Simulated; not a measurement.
Superlattices of relaxed bulk Ag (Fm-3m, 16.66 Å³/atom, gap on the mesh 0.00 eV) and Au in the same structure; m/n counts planes of the exchanged element, first for Ag. Cell and atoms are relaxed, and the formation energy counts from both relaxed end members.

Method: DFT PBEsol, scalar-relativistic, plane waves, PAW.

Cutoff 420 eV, Gaussian smearing of 0.10 eV, energies at zero smearing, symmetry of each start kept, no spin polarisation.

```csv
start,atoms,k mesh,formation energy (meV/atom),volume (Å³/atom)
4/4 along [001],8,12×12×4,-12.7,16.82
1/2 along [001],3,12×12×12,-38.4,16.84
1/1 along [001],2,12×12×10,-56.1,16.76
2/4 along [001],6,12×12×4,-17.5,16.87
```

Zero in every row: gap on the mesh (eV).

Spin-orbit coupling is left out, which matters for the bands of heavy elements.

Small energy differences in metals hang on the k mesh (about 10 mJ/m² or 1 to 2 meV/atom on the mesh of the relaxation).

Timing: 8 timed runs behind this took 0.79 to 95 s of wall time each (median 6.5 s), on 2 to 4 threads of AMD EPYC 9R45 (Zen 5) or Arm Neoverse V1 (where recorded). Some hosts were shared, so the times are rough. The program was a development build.
